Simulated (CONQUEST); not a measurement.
CsH under changes of volume

One of the cells (27.837 Å³/atom); the others are scaled copies at fixed shape and fractional positions:

```
Cs H
1.0
     3.81841    0.00000    0.00000
     0.00000    3.81841    0.00000
     0.00000    0.00000    3.81841
Cs H
1 1
Direct
  0.00000 0.00000 0.00000
  0.50000 0.50000 0.50000
```

The cell comes from a database or a generator and needn't be the stable form of this composition.

* Program: CONQUEST 1.3
* Functional: PBE
* Potentials or basis: PseudoDojo NC PBE, DZP, grid of 36 × 36 × 36 points
* k mesh: 7 × 7 × 7
* Occupations: fermi-dirac, width 0.05 eV
* Spin: no spin polarisation

```csv
volume (Å³/atom),energy over the lowest point (meV/atom),pressure (GPa),gap on the mesh (eV)
26.166,?,?,?
26.723,9.57,1.4,3.10
27.280,5.63,1.0,3.04
27.837,2.66,0.7,2.99
28.393,0.83,0.4,2.93
28.950,0.00,0.2,2.88
29.507,0.06,-0.1,2.83
```

Task: What does the run at 26.166 Å³/atom give?

Result: Energy over the lowest point 15.07 meV/atom; pressure 1.8 GPa; gap on the mesh 3.10 eV.

Worked out: A Birch-Murnaghan fit of order 3 (a polynomial in V^(-2/3)) to the other rows has its minimum at 29.17 Å³/atom with B0 = V·E''(V) = 14.2 GPa (rough, since the energies scatter). It gives 14.69 meV/atom at 26.166 Å³/atom, against the run's 15.07, and -dE/dV = 1.6 GPa, against 1.8. A straight line through the other rows of the gap, of slope -2.73 eV per unit of ln V, extrapolates to 3.16 eV, against the run's 3.10.

Energies are extrapolated to zero smearing.

Caveats: spin-orbit coupling is left out, which moves the levels of the heavy elements; an odd mesh through Γ misses points on the zone boundary, where band edges often lie; the basis of atomic orbitals isn't converged, which shifts pressures, moduli and gaps.

Run times: 7 timed runs behind this (PBE equation of state) needed 27 to 34 s of wall time each (median 31 s), on one thread of AMD EPYC 9R45 (Zen 5). Launch command: `Conquest`. The hosts were shared with other jobs.
